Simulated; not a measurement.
**HfB: a shear that moves c along a**

An exercise on one series of results from a longer session: the logs are not shown, and one member is left open.

Computed with an electronic-structure code (DFT PBEsol, scalar-relativistic, plane waves, PAW, unless a step's input says otherwise).

3 further runs of the same task are left out: 3 set aside as unsound or not needed.

## The starting structure

Symmetry: Fm-3m, No. 225, cubic system. The conventional cell has a = 4.788 Å, b = 4.788 Å, c = 4.788 Å, α = 90.00°, β = 90.00°, γ = 90.00°. Around Hf (site symmetry m-3m) lie 6 B at 2.39 Å. Around B (site symmetry m-3m) lie 6 Hf at 2.39 Å.

Structure file:

```cif
data_structure
_symmetry_space_group_name_H-M 'P 1'
_symmetry_Int_Tables_number 1
_cell_length_a 3.3856
_cell_length_b 3.3856
_cell_length_c 4.7879
_cell_angle_alpha 90.000
_cell_angle_beta 90.000
_cell_angle_gamma 90.000
_cell_volume 54.88
loop_
_atom_site_label
_atom_site_type_symbol
_atom_site_fract_x
_atom_site_fract_y
_atom_site_fract_z
_atom_site_occupancy
Hf1 Hf 0.50000 0.50000 0.00000 1
Hf2 Hf 0.00000 0.00000 0.50000 1
B1 B 0.00000 0.00000 0.00000 1
B2 B 0.50000 0.50000 0.50000 1
```

The first run:

input.yaml

```yaml
crystal:
  lattice:
    - [2.3939476943, 2.3939476943, 0.0]
    - [-2.3939476943, 2.3939476943, 0.0]
    - [0.0, 0.0, 4.7878953885]
  atoms:
    - { symbol: Hf, position: [0.5, 0.5, 0.0] }
    - { symbol: Hf, position: [0.0, 0.0, 0.5] }
    - { symbol: B, position: [0.0, 0.0, 0.0] }
    - { symbol: B, position: [0.5, 0.5, 0.5] }
basis:
  ecutwfc: 420
kpoints:
  mp_grid: { grid: [16, 16, 12] }
hamiltonian:
  xc: pbesol
scf:
  occupations: { method: gaussian, width: 0.1 }
output:
  forces: true
  stress: true
  eigenvalues: true
```

Started as:

```bash
$ dft run input.yaml --threads 1 --pin off --max-ram 2560MiB --backend cpu --events-out ev --progress --plain --runs-dir out
```

Among the steps run: Reference cell for the strains; The cell strained by +1.5 %; Strain +3.0 %; Strain +4.5 %; At +6.0 %; Strain +9.0 %.

One table of the session follows, with a row left open; its other results are not shown here.

Lengths are those of the vectors of the cell that was run; stresses in GPa:

| strain (%) | ΔE (meV/atom) |
| --- | --- |
| +0.0 | 0.0 |
| +1.5 | 0.6 |
| +3.0 | 2.4 |
| +4.5 | 5.4 |
| +6.0 | ? |
| +9.0 | 20.8 |

Estimate the missing values for strain (%) = +6.0.

Worked estimate for «ΔE (meV/atom)». A straight line through the neighbours (4.5, 5.4) and (9.0, 20.8) gives 5.4 + (20.8 − 5.4) × (6.0 − 4.5) / (9.0 − 4.5) = 10.5; a parabola fitted to 3 rows on both sides gives 9.5.

The run gave: ΔE (meV/atom): 9.5. In «ΔE (meV/atom)» the line misses by +1.0 and the parabola by 0.0.

ΔE is over the unstrained cell. Stress in GPa, positive in compression, on the Cartesian axes of the input. 

Time and hardware: 6 of the runs behind this (PBEsol single point; inputs of 4 atoms) took 47 s to 3 min of wall time each (median 2.2 min), on one thread of Arm Neoverse N1. The hosts were shared, so the times are rough. The program was a development build.
